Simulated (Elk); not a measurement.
Crystal: NaI.

```
I Na
1.0
     0.00000    3.23640    3.23640
     3.23640    0.00000    3.23640
     3.23640    3.23640    0.00000
I Na
1 1
Direct
  0.50000 0.50000 0.50000
  0.00000 0.00000 0.00000
```

Base run:

- Program: Elk 11.2.3 (patched build)
- Functional: LDA
- Potentials or basis: APW+lo
- rgkmax: 8
- k mesh: 7 × 7 × 7
- Occupations: fermi-dirac, width 0.05 eV
- Spin: spin-orbit coupling, no magnetisation

Its results: band gap on the k mesh 2.99 eV, direct.

Question: The run is repeated on the same cell with these changes: spin from spin-orbit coupling, no magnetisation to no spin polarisation. What comes out?

Answer: Band gap on the k mesh 3.33 eV, direct.

Spin-orbit coupling splits the band edges, which narrows the gap.

Caveats: spin-orbit coupling enters by a second variation, which tends to give splittings of heavy p shells too low and no reliable volumes (some runs); spin-orbit coupling is left out, which moves the levels of the heavy elements (some runs).

Not every run made on this cell is shown here.

Wall times with 2 atoms in the input: LDA band structure, 14 s; LDA band structure with spin-orbit coupling, 53 s. They ran on 4 threads of Arm Neoverse V2. Launch command: `OMP_NUM_THREADS=4 elk`. Each time covers all that its run computed. The hosts were shared with other jobs.
